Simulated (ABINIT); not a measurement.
Runs of ABINIT 10.8.3 (patched build) on LuSb. Symmetry: Fm-3m, No. 225, cubic system. Conventional cell: a = 6.079 Å, b = 6.079 Å, c = 6.079 Å, α = 90.00°, β = 90.00°, γ = 90.00°. Around Lu (site symmetry m-3m) lie 6 Sb at 3.04 Å. Sb (site symmetry m-3m) is surrounded by 6 Lu at 3.04 Å. The cell is a database's computed one.

```csv
task,potentials or basis,k mesh,mesh quality,gap on the mesh (eV),pressure (GPa)
single point,JTH PAW LDA v2.0,6 × 6 × 6,not flagged,none,-5.0
single point,JTH PAW LDA v2.0,5 × 5 × 5,not flagged,none,-5.0
single point,JTH PAW LDA v2.0,10 × 10 × 10,not flagged,none,-5.1
band structure,JTH PAW LDA v2.0 sp,8 × 8 × 8,not flagged,none,(a)
single point,JTH PAW LDA v2.0,3 × 3 × 3,coarse,none,-4.9
```

Alike in all rows: level LDA; no spin polarisation; cell as given; cutoff (eV) 626; smearing fermi-dirac 0.05 eV.

Problem. Fill in the values left out.

Solution. (a) -4.8.

Caveats: some runs use coarse meshes; this set keeps more shells in the core, which shifts pressures and gaps (some runs).

A k mesh can miss the band edges, and the runs leave out spin-orbit coupling on Lu, Sb.

A gap of «none» marks a metal or a gap under the smearing width.

Not every run made on this cell is shown here.

Wall times with 2 atoms in the input: LDA single point (4 runs), 24 s to 2.6 min each; LDA band structure, 4.6 min. They ran on one thread of Arm Neoverse V1. Launch command: `abinit run.abi > log 2>&1`. Each time covers all that its run computed. The hosts were shared with other jobs.
